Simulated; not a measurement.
## Deforming TlF

```
Tl F
1.0
     3.78283    0.00000    0.00000
     0.00000    3.78283    0.00000
     0.00000    0.00000    6.12312
Tl F
2 2
Direct
  0.50000 0.00000 0.25390
  0.00000 0.50000 0.74610
  0.50000 0.00000 0.85740
  0.00000 0.50000 0.14260
```

Atom numbers follow the list: Tl1, Tl2, F3, F4.

The cell comes from COD entry 1520825, which wasn't checked; take it as a given geometry.

No spin–orbit coupling, which matters for the heavy atoms here.

All numbers below come from an electronic-structure code, DFT, LDA, PAW with the program's default frozen-core files, scalar-relativistic.

Settings: a Γ-centred 7×7×5 k mesh, Fermi–Dirac smearing of 0.03 eV, cutoff 420 eV, no spin polarisation; the PAW files were made with PBE, and the program remakes their frozen cores for this functional.

The unchanged cell is at -3.94 GPa.

x, y and z are the Cartesian axes of the cell as listed; fractional coordinates follow a strain, and an engineering shear is twice the off-diagonal strain component.

(1) With this change (equal xy, yz and zx engineering shear strains of -2 %), what becomes of the energy and stress and forces and gap?

(2) With this change (equal xy, yz and zx engineering shear strains of -1 %), what becomes of the energy and stress and forces and gap?

(3) With this change (equal xy, yz and zx engineering shear strains of +1 %), what becomes of the energy and stress and forces and gap?

(4) With this change (equal xy, yz and zx engineering shear strains of +2 %), what becomes of the energy and stress and forces and gap?

Results:

(1) Energy change +0.7 meV/atom; stress change (xx, yy, zz, yz, xz, xy) 0.03, 0.03, 0.02, 0.20, 0.20, 0.19 GPa, compression positive; change of the force on F3 (-0.025, -0.025, 0.001) eV/Å; gap on the k mesh 2.88 → 2.87 eV.

(2) Energy change +0.2 meV/atom; stress change (xx, yy, zz, yz, xz, xy) 0.01, 0.01, 0.01, 0.10, 0.10, 0.09 GPa, compression positive; change of the force on F3 (-0.012, -0.012, 0.000) eV/Å; gap on the k mesh 2.88 → 2.87 eV.

(3) Energy change +0.2 meV/atom; stress change (xx, yy, zz, yz, xz, xy) 0.01, 0.01, 0.01, -0.09, -0.09, -0.08 GPa, compression positive; change of the force on F3 (0.013, 0.013, 0.000) eV/Å; gap on the k mesh 2.88 → 2.87 eV.

(4) Energy change +0.6 meV/atom; stress change (xx, yy, zz, yz, xz, xy) 0.03, 0.03, 0.02, -0.18, -0.18, -0.17 GPa, compression positive; change of the force on F3 (0.025, 0.025, 0.001) eV/Å; gap on the k mesh 2.88 → 2.87 eV.

Timing: 5 timed runs behind this (inputs of 4 atoms) took 10 to 33 s of wall time each (median 14 s), on one thread of Arm Neoverse V1. Launch command: `dft run input.yaml --threads 1 --pin off --max-ram 4096MiB --backend cpu --events-out ev --progress --plain --runs-dir out`. The hosts were shared, and the program was a development build.
